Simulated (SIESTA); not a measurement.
Here is a SIESTA 5.4.2 calculation.

The input ZrO2.fdf:

```
SystemName                      ZrO2
SystemLabel                     ZrO2
NumberOfSpecies                 2
NumberOfAtoms                   12
%block ChemicalSpeciesLabel
  1  40 Zr
  2   8 O
%endblock ChemicalSpeciesLabel

LatticeConstant                 1.0 Ang
%block LatticeVectors
     5.1487000000     0.0000000000     0.0000000000
     0.0000000000     5.2023000000     0.0000000000
    -0.8477618041     0.0000000000     5.2551587544
%endblock LatticeVectors
AtomicCoordinatesFormat         Fractional
%block AtomicCoordinatesAndAtomicSpecies
     0.2762000000     0.4603000000     0.7090000000  1  Zr
     0.7238000000     0.9603000000     0.7910000000  1  Zr
     0.7238000000     0.5397000000     0.2910000000  1  Zr
     0.2762000000     0.0397000000     0.2090000000  1  Zr
     0.0694000000     0.1685000000     0.8463000000  2  O
     0.9306000000     0.6685000000     0.6537000000  2  O
     0.9306000000     0.8315000000     0.1537000000  2  O
     0.0694000000     0.3315000000     0.3463000000  2  O
     0.4490000000     0.7441000000     0.9792000000  2  O
     0.5510000000     0.2441000000     0.5208000000  2  O
     0.5510000000     0.2559000000     0.0208000000  2  O
     0.4490000000     0.7559000000     0.4792000000  2  O
%endblock AtomicCoordinatesAndAtomicSpecies

%block kgrid.MonkhorstPack
    5   0   0  0.0
    0   5   0  0.0
    0   0   5  0.0
%endblock kgrid.MonkhorstPack
XC.Functional                   VDW
XC.Authors                      KBM
PAO.BasisSize                   DZP
PAO.EnergyShift                 0.002 Ry
Mesh.Cutoff                     800 Ry
OccupationFunction              FD
ElectronicTemperature           0.05 eV
MaxSCFIterations                120
SCF.MustConverge                false
SCF.Mixer.Method                Pulay
SCF.Mixer.Weight                0.25
SCF.Mixer.History               8
SCF.DM.Tolerance                5.0e-05
SCF.H.Tolerance                 1.0e-03 eV
WriteForces                     true
Charge.Mulliken                 end
BandLinesScale                  ReciprocalLatticeVectors
%block BandLines
    1    0.000000   0.000000   0.000000  \Gamma
    9    0.000000   0.000000   0.500000  Y
    8   -0.433986   0.000000   0.571458  H
    2   -0.500000   0.000000   0.500000  C
   10   -0.500000   0.500000   0.500000  E
    2   -0.566014   0.500000   0.428542  M1
    8   -0.500000   0.500000   0.000000  A
   10   -0.500000   0.000000   0.000000  X
    8   -0.566014   0.000000   0.428542  H1
    1   -0.433986   0.500000   0.571458  M
    8    0.000000   0.500000   0.500000  D
    9    0.000000   0.500000   0.000000  Z
    1    0.000000   0.000000   0.500000  Y
   10    0.000000   0.500000   0.500000  D
%endblock BandLines
```

Potentials or basis: PseudoDojo 0.4 standard (PBE files), DZP (energy shift 0.002 Ry).

Launch:

```bash
$ siesta < ZrO2.fdf > ZrO2.out 2>&1
```

Task: Predict the pressure.

Result: 9.2 GPa.

Task: Estimate the largest force.

Result: 0.367 eV/Å.

Task: Estimate the band gap on the k mesh.

Result: 3.47 eV, indirect (least direct gap 3.53 eV).

Task: Estimate the band gap along the path.

Result: 3.45 eV, indirect (least direct gap 3.51 eV).

Forces in eV/Å, atoms in the order of the input:
```
Zr   0.250 -0.015  0.269
Zr  -0.250 -0.015 -0.269
Zr  -0.250  0.015 -0.269
Zr   0.250  0.015  0.269
O   -0.056  0.008 -0.157
O    0.056  0.008  0.157
O    0.056 -0.008  0.157
O   -0.056 -0.008 -0.157
O   -0.172 -0.100  0.067
O    0.172 -0.100 -0.067
O    0.172  0.100 -0.067
O   -0.172  0.100  0.067
```

Caveat: semicore shells carry a single zeta, which can move pressures by several GPa and volumes by a few percent; the potentials were made for another functional, which shifts forces and pressure; the basis of atomic orbitals isn't converged, which shifts pressures, moduli and gaps.

**Experimental background.**

“The Role of Oxygen Vacancies in Phase Transition and the Optical Absorption Properties within Nanocrystalline ZrO2”, 2024, pmc:11173411 quotes, for a bulk crystal of ZrO2: band gap 5.83 eV (direct).

Against the measured direct gap of ZrO2, 5.83 eV (direct; quoted in “The Role of Oxygen Vacancies in Phase Transition and the Optical Absorption Properties within Nanocrystalline ZrO2”, 2024, pmc:11173411), the calculated 3.51 eV is off by -2.32 eV. Spin-orbit coupling on Zr is left out. The value is that of optB88-vdW in an atomic basis (PseudoDojo 0.4 standard (PBE files), DZP (energy shift 0.002 Ry)), whose error adds to the functional's,, without temperature or zero-point motion.

Run time: the optB88-vdW band structure behind this (12 atoms in its input) took 5.3 min of wall time on one thread of Arm Neoverse V2. The host was shared with other jobs, which can slow a run.
